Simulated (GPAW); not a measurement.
Runs of GPAW 26.7.0 on MnAu. The structure is tetragonal, space group P4/mmm (No. 123). The conventional cell has a = 3.189 Å, b = 3.189 Å, c = 3.310 Å, α = 90.00°, β = 90.00°, γ = 90.00°. Around Au (site symmetry 4/mmm) lie 8 Mn at 2.80 Å and 4 Au at 3.19 Å. Mn (site symmetry 4/mmm) has 8 Au at 2.80 Å and 4 Mn at 3.19 Å as nearest neighbours. The cell comes from a database or a generator and needn't be the stable form of this composition.

| task | level | potentials or basis | series job | gap on the mesh (eV) | pressure (GPa) | moment (μB) |
| --- | --- | --- | --- | --- | --- | --- |
| hyperfine couplings | revPBE | the program's PAW data sets (release 1.2.1) made for this functional, pw | - | none | (c) | 4.11 |
| hyperfine couplings | AM05 | PAW data sets generated in the run's folder for this functional, pw | - | none | (a) | 4.10 |
| hyperfine couplings | PBEsol | PAW data sets generated in the run's folder for this functional, pw | - | none | -7.2 | 4.08 |
| hyperfine couplings | LDA | the program's PAW data sets (release 1.2.1) made for this functional, pw | - | none | (b) | 3.99 |

Alike in all rows: spin collinear, ferromagnetic start; cell as given; k mesh 8 × 8 × 8; cutoff (eV) 510; smearing fermi-dirac 0.05 eV.

Problem. Fill in the values left out.

Solution. (a) -7.3; (b) -12.5; (c) 1.9.

Caveats: with these Cu and Au data sets, volumes or pressures lay over 1.5 % or 2 GPa off other programs in two to four cells of ten; the cutoff is short for stress and forces, so pressures can be off by a GPa or more; the dipolar part lacks the spin inside other atoms' spheres.

A k mesh can miss the band edges, and the runs leave out spin-orbit coupling on Au.

A gap of «none» marks a metal or a gap under the smearing width.

Cost: 4 timed runs behind this (inputs of 2 atoms) needed 67 to 70 s of wall time each, on one thread of Arm Neoverse V2. The hosts were shared with other jobs.
